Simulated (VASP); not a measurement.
Wanted: the native input for a VASP 6.6.1 run.

```yaml
Task: band structure
Functional: revPBE
Potentials_or_basis: VASP PAW PBE potentials, release 64 (In_d, As)
Cutoff: 520 eV
k_mesh: 7 × 7 × 4
Occupations: fermi-dirac, width 0.05 eV
Spin: no spin polarisation
Further_INCAR_settings: ALGO = Normal; EDIFF = 1e-06; NBANDS = 26
```

InAs:

```
In As
1.0
     4.31140    0.00000    0.00000
    -2.15570    3.73378    0.00000
     0.00000    0.00000    7.08879
In As
2 2
Cartesian
  0.0000 2.4892 0.0042
  2.1557 1.2446 3.5486
  0.0000 2.4892 2.6577
  2.1557 1.2446 6.2021
```

Measurements of this composition are mostly on another form, of space group No. 216.

The input as run:

POSCAR

```
InAs
1.0
    4.3113997005      0.0000000000      0.0000000000
   -2.1556998503      3.7337816665      0.0000000000
    0.0000000000      0.0000000000      7.0887855800
In As
2 2
Direct
    0.3333333333      0.6666666667      0.0005881400
    0.6666666667      0.3333333333      0.5005881400
    0.3333333333      0.6666666667      0.3749118600
    0.6666666667      0.3333333333      0.8749118600
```

INCAR.step1

```
PREC = Accurate
ENCUT = 520
EDIFF = 1E-6
ISMEAR = -1
SIGMA = 0.05
LREAL = False
LASPH = True
NELM = 60
ALGO = Normal
ISIF = 2
LWAVE = False
LCHARG = True
GGA = RE
NBANDS = 26
```

KPOINTS.step1

```
regular mesh
0
Gamma
  7 7 4
```

INCAR.step2

```
PREC = Accurate
ENCUT = 520
EDIFF = 1E-6
ISMEAR = 0
SIGMA = 0.05
LREAL = False
LASPH = True
NELM = 60
ALGO = Normal
ISIF = 2
LWAVE = False
LCHARG = False
GGA = RE
NBANDS = 26
ICHARG = 11
```

KPOINTS.step2

```
path GMKGALHA,LM,KH
15
line-mode
reciprocal
 0.0000000000  0.0000000000  0.0000000000  G
 0.5000000000  0.0000000000  0.0000000000  M

 0.5000000000  0.0000000000  0.0000000000  M
 0.3333333333  0.3333333333  0.0000000000  K

 0.3333333333  0.3333333333  0.0000000000  K
 0.0000000000  0.0000000000  0.0000000000  G

 0.0000000000  0.0000000000  0.0000000000  G
 0.0000000000  0.0000000000  0.5000000000  A

 0.0000000000  0.0000000000  0.5000000000  A
 0.5000000000  0.0000000000  0.5000000000  L

 0.5000000000  0.0000000000  0.5000000000  L
 0.3333333333  0.3333333333  0.5000000000  H

 0.3333333333  0.3333333333  0.5000000000  H
 0.0000000000  0.0000000000  0.5000000000  A

 0.5000000000  0.0000000000  0.5000000000  L
 0.5000000000  0.0000000000  0.0000000000  M

 0.3333333333  0.3333333333  0.0000000000  K
 0.3333333333  0.3333333333  0.5000000000  H
```

Potentials or basis: VASP PAW PBE potentials, release 64 (In_d, As).

Launch:

```bash
$ cat potpaw_PBE.64/In_d/POTCAR potpaw_PBE.64/As/POTCAR > POTCAR
$ cp INCAR.step1 INCAR
$ cp KPOINTS.step1 KPOINTS
$ mpirun -np 1 vasp_std > vasp.out
$ cp INCAR.step2 INCAR
$ cp KPOINTS.step2 KPOINTS
$ mpirun -np 1 vasp_std > vasp.out
```

Results of the run:

The band gap along the path is none (metal or under the smearing width).

Caveat: the log is that of the step along the path at fixed density, whose energy, stress, charges and moments have no meaning; spin-orbit coupling is left out, which moves the levels of the heavy elements; this crystal is a semiconductor, whose small gap the functional closes, so the metal is an error of the method.

Wall time 6.2 min on 1 thread of Intel(R) Xeon(R) Platinum 8175M CPU @ 2.50GHz (Skylake/Cascade Lake) (shared host), peak memory 0.47 GiB.
